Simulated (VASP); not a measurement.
**Ti3InC under changes of volume**

One of the cells (15.501 Å³/atom); the others are scaled copies at fixed shape and fractional positions:

```
In Ti C
1.0
     4.26361    0.00000    0.00000
     0.00000    4.26361    0.00000
     0.00000    0.00000    4.26361
In Ti C
1 3 1
Direct
  0.00000 0.00000 0.00000
  0.00000 0.50000 0.50000
  0.50000 0.00000 0.50000
  0.50000 0.50000 0.00000
  0.50000 0.50000 0.50000
```

The cell comes from a database or a generator and needn't be the stable form of this composition.

- Program: VASP 6.6.1
- Functional: r2SCAN
- Potentials or basis: VASP PAW PBE potentials, release 64 (In_d, Ti_sv, C)
- Cutoff: 520 eV
- k mesh: 6 × 6 × 6
- Occupations: fermi-dirac, width 0.05 eV
- Spin: no spin polarisation

| volume (Å³/atom) | energy over the lowest point (meV/atom) | pressure (GPa) |
| --- | --- | --- |
| 14.285 | 28.11 | 11.1 |
| 14.589 | 10.87 | 7.0 |
| 14.893 | ? | ? |
| 15.501 | 0.00 | -2.9 |
| 15.805 | 7.91 | -5.5 |
| 16.109 | 20.62 | -8.0 |

Q: What does the run at 14.893 Å³/atom give?

A: Energy over the lowest point 0.89 meV/atom; pressure 3.4 GPa.

Worked out: A Birch-Murnaghan fit of order 3 (a polynomial in V^(-2/3)) to the other rows has its minimum at 15.21 Å³/atom with B0 = V·E''(V) = 155 GPa and B' = 4.1. It gives 0.89 meV/atom at 14.893 Å³/atom, against the run's 0.89, and -dE/dV = 3.5 GPa, against 3.4.

Energies are extrapolated to zero smearing.

Caveats: the PAW data sets were made with another functional, which shifts forces and pressure a little.

Timing: 6 timed runs behind this (r2SCAN equation of state; inputs of 5 atoms) needed 64 to 85 s of wall time each (median 84 s), on one MPI rank of Intel Xeon 6975P-C (Granite Rapids). Launch command: `mpirun -np 1 vasp_std > vasp.out`. The hosts were shared with other jobs.
